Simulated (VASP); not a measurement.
**From an unnamed-code input to VASP: Bi2O3 (strained database structure)**

Unnamed-code input

```yaml
crystal:
  lattice:
    - [3.85111399, 0.0, 0.0]
    - [-1.925556995, 3.3351625482, 0.0]
    - [0.0, 0.0, 6.0086371877]
  atoms:
    - { symbol: Bi, position: [0.6666666667, 0.3333333333, 0.7548174437] }
    - { symbol: Bi, position: [0.3333333333, 0.6666666667, 0.2451825563] }
    - { symbol: O, position: [0.6666666667, 0.3333333333, 0.3699841986] }
    - { symbol: O, position: [0.3333333333, 0.6666666667, 0.6300158014] }
    - { symbol: O, position: [0.0, 0.0, 0.0] }
kpoints:
  mp_grid: { grid: [12, 12, 4] }
  band_path:
    path:
      - [0.0, 0.0, 0.0]
      - [0.5, 0.0, 0.0]
      - [0.3333333333, 0.3333333333, 0.0]
      - [0.0, 0.0, 0.5]
      - [0.5, 0.0, 0.5]
      - [0.3333333333, 0.3333333333, 0.5]
      - [0.0, 0.5, 0.0]
      - [0.0, 0.5, 0.5]
    npoints: 1
hamiltonian:
  xc: pbe
scf:
  occupations: { method: fermi_dirac, width: 0.02 }
  n_extra_bands: 5
output:
  forces: true
  stress: true
  eigenvalues: true
```

Task: Translate this input to VASP.

Result: 

INCAR

```
LASPH = .TRUE.
LCHARG = .FALSE.
NSW = 0
PREC = Accurate
IBRION = -1
EDIFF = 1E-7
LWAVE = .FALSE.
ISMEAR = -1
GGA = PE
NELM = 120
SIGMA = 0.02
ENCUT = 520
NBANDS = 32
ISIF = 2
LREAL = .FALSE.
```

KPOINTS

```
KPOINTS created by Atomic Simulation Environment
0
Gamma
12 12 4
0 0 0
```

KPOINTS_OPT

```
special points
8
Reciprocal
0.0000000000 0.0000000000 0.0000000000 1
0.5000000000 0.0000000000 0.0000000000 1
0.3333333333 0.3333333333 0.0000000000 1
0.0000000000 0.0000000000 0.5000000000 1
0.5000000000 0.0000000000 0.5000000000 1
0.3333333333 0.3333333333 0.5000000000 1
0.0000000000 0.5000000000 0.0000000000 1
0.0000000000 0.5000000000 0.5000000000 1
```

POSCAR

```
Bi O
 1.0000000000000000
     3.8511139900444284    0.0000000000288675    0.0000000000000000
    -1.9255569950472142    3.3351625482336926    0.0000000000000000
     0.0000000000000000    0.0000000000000000    6.0086371876999998
 Bi  O
   2   3
Cartesian
  1.9255569950138811  1.1117208494304756  4.5354241621470814
 -0.0000000000166666  2.2234416988320835  1.4732130255529199
  1.9255569950138811  1.1117208494304756  2.2231008148452056
 -0.0000000000166666  2.2234416988320835  3.7855363728547951
 -0.0000000000000000  0.0000000000000000 -0.0000000000000000
```

VASP ran with the recommended PBE PAW datasets (48 valence electrons in the cell). Other inputs would serve too.

```
                             unnamed       VASP
gap between bands v and c    1.16 eV    1.16 eV
         least direct gap    1.62 eV    1.63 eV
                 pressure    3.3 GPa    3.4 GPa
            largest force  0.22 eV/Å  0.25 eV/Å
```

Each program uses its own PAW datasets. VASP's cell holds 48 valence electrons and the unnamed code's 48. The unnamed code's stress includes a Pulay correction; VASP's doesn't.

Run time: the PBE single point behind this (5 atoms in its input) took 3.2 min of wall time on one MPI rank of Intel Xeon Platinum 8488C. Launch command: `mpirun -np 1 vasp_std`. The host was shared with other jobs.
